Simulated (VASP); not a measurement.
# Settings for ZnSe: relaxation of the atoms

ZnSe, P1 (no. 1), 8 atoms in the cell. PBE, relaxation of the atoms; PAW potentials Se, Zn (PBE set). VASP 6.6.1.

Wanted: energy within 1 meV/atom; two shortest distances of each atom within 0.01 Å.

POSCAR:
```
ZnSe
1.0
    0.0000000000      4.1077020000      6.0703500000
    4.1077020000      0.0000000000      6.0703500000
    4.1077020000      4.1077020000      0.0000000000
Se Zn
4 4
Direct
    0.1254330000      0.6293070000      0.8815720000
    0.6407050000      0.1153580000      0.3677130000
    0.3773220000      0.8703670000      0.1256270000
    0.8666920000      0.3830770000      0.6269350000
   -0.0052410000     -0.0030120000      0.4956410000
    0.4862890000      0.5076220000      0.0075290000
   -0.0028550000      0.0001970000     -0.0083350000
    0.5116550000      0.4970840000      0.5033190000
```

The series start from Force threshold EDIFFG (eV/Å): -0.02; Electronic threshold EDIFF (eV): 1e-6; Relaxation method: conjugate gradient, POTIM 0.5; Mixing and least electronic steps: default. Each series keeps the choices made before it, and each single choice may use up half of a tolerance.

## Force threshold EDIFFG (eV/Å)

| Force threshold EDIFFG (eV/Å) | Energy less reference (meV/atom) | Two shortest distances of each atom, largest deviation (Å) | Time (s) |
|---|---|---|---|
| -0.1 | 0.4 | 0.022 | 38 |
| -0.05 | 0.1 | 0.007 | 50 |
| -0.03 | 0.0 | 0.003 | 58 |
| -0.02 | 0.0 | 0.003 | 54 |
| -0.01 | 0.0 | 0.001 | 73 |
| -0.005 | 0.0 | 0.001 | 80 |
| -0.002 (reference) | 0.0 | 0.000 | 90 |

Chosen: -0.03, the loosest value from which every tighter one stays within half of the tolerance.

The chosen run and the next tighter one took the same steps, so the threshold itself isn't tested here.

## Electronic threshold EDIFF (eV)

| Electronic threshold EDIFF (eV) | Energy less reference (meV/atom) | Two shortest distances of each atom, largest deviation (Å) | SCF iterations | Time (s) |
|---|---|---|---|---|
| 0.001 | 0.1 | 0.005 | 33 | 32 |
| 0.0001 | 0.0 | 0.004 | 43 | 38 |
| 1e-5 | 0.0 | 0.002 | 59 | 48 |
| 1e-6 | 0.0 | 0.001 | 71 | 58 |
| 1e-7 (reference) | 0.0 | 0.000 | 88 | 64 |

Chosen: 0.001.

## Relaxation method

| Relaxation method | Energy less reference (meV/atom) | Two shortest distances of each atom, largest deviation (Å) | SCF iterations | Time (s) |
|---|---|---|---|---|
| conjugate gradient, POTIM 0.5 | 0.0 | 0.000 | 33 | 32 |
| conjugate gradient, POTIM 0.2 | 0.0 | 0.003 | 36 | 33 |
| conjugate gradient, POTIM 1.0 | 0.0 | 0.002 | 32 | 31 |
| quasi-Newton, POTIM 0.5 | 0.0 | 0.003 | 28 | 28 |
| quasi-Newton, POTIM 0.3, 10 steps kept | 0.0 | 0.004 | 28 | 27 |
| quasi-Newton, POTIM 0.5, at least 5 electronic steps | 0.0 | 0.004 | 45 | 33 |
| damped dynamics, POTIM 0.2, SMASS 0.4 | -0.1 | 0.004 | 42 | 44 |
| damped dynamics, POTIM 0.4, SMASS 0.8 | 0.0 | 0.002 | 28 | 28 |
| velocity quench, POTIM 0.1 | 0.0 | 0.003 | 33 | 30 |

Chosen: quasi-Newton, POTIM 0.5; it saves 3.5 s of 32.

## Mixing and least electronic steps

| Mixing and least electronic steps | Energy less reference (meV/atom) | Two shortest distances of each atom, largest deviation (Å) | SCF iterations | Time (s) |
|---|---|---|---|---|
| default | 0.0 | 0.000 | 28 | 28 |
| MAXMIX 40 | 0.0 | 0.002 | 28 | 26 |
| NELMIN 4 | 0.1 | 0.005 | 34 | 30 |
| NELMIN 4, MAXMIX 40 | 0.0 | 0.002 | 38 | 32 |
| ALGO Fast | 0.1 | 0.005 | 34 | 32 |

Chosen: default; no other choice that stays within half of the tolerance saves 30 % of the time.

## All choices together

| Input | Energy less reference (meV/atom) | Two shortest distances of each atom, largest deviation (Å) | Time (s) |
|---|---|---|---|
| program defaults (naive) | 0.0 | 0.003 | 37 |
| chosen settings | 0.0 | 0.005 | 28 |
| reference settings throughout | 0.0 | 0.000 | 114 |

The tolerance is met.

## The input

INCAR:
```
SYSTEM = ZnSe
PREC = Normal
ENCUT = 350
EDIFF = 0.001
ISMEAR = 0
SIGMA = 0.05
LREAL = .FALSE.
LASPH = .TRUE.
NELM = 100
ALGO = Normal
LWAVE = .FALSE.
LCHARG = .FALSE.
IBRION = 1
NSW = 150
ISIF = 2
EDIFFG = -0.03
POTIM = 0.5
KPAR = 8
```

KPOINTS:
```
k-points
0
Gamma
  3 3 3
```

Commands:
```
cat potpaw_PBE.64/Se/POTCAR potpaw_PBE.64/Zn/POTCAR > POTCAR
mpirun -np 8 vasp_std > vasp.out
```

The naive input happens to agree within the tolerance here, in 37 s.

Limits: this is another structure than the stable one of the compound; the start was distorted on purpose (atoms moved at random), so the space group given is the start's and not the crystal's.

The chosen input took VASP 6.6.1 28 s on 8 cores (Intel Xeon 6975P-C (Granite Rapids)), a shared host.

## An input that fails: ionic step far too long

VASP's message: internal error in: us.F  at line: 1398 internal ERROR SETYLM_AUG: 26 -14 71 71 25 1 -15 If you are not a developer, you should not encounter this problem. Please submit a bug report.

Changes against the starting input:
```
- NELM = 100
- IBRION = 2
- NSW = 150
- POTIM = 0.5
+ NELM = 60
+ IBRION = 3
+ NSW = 30
+ POTIM = 5.0
+ SMASS = 0.4
```
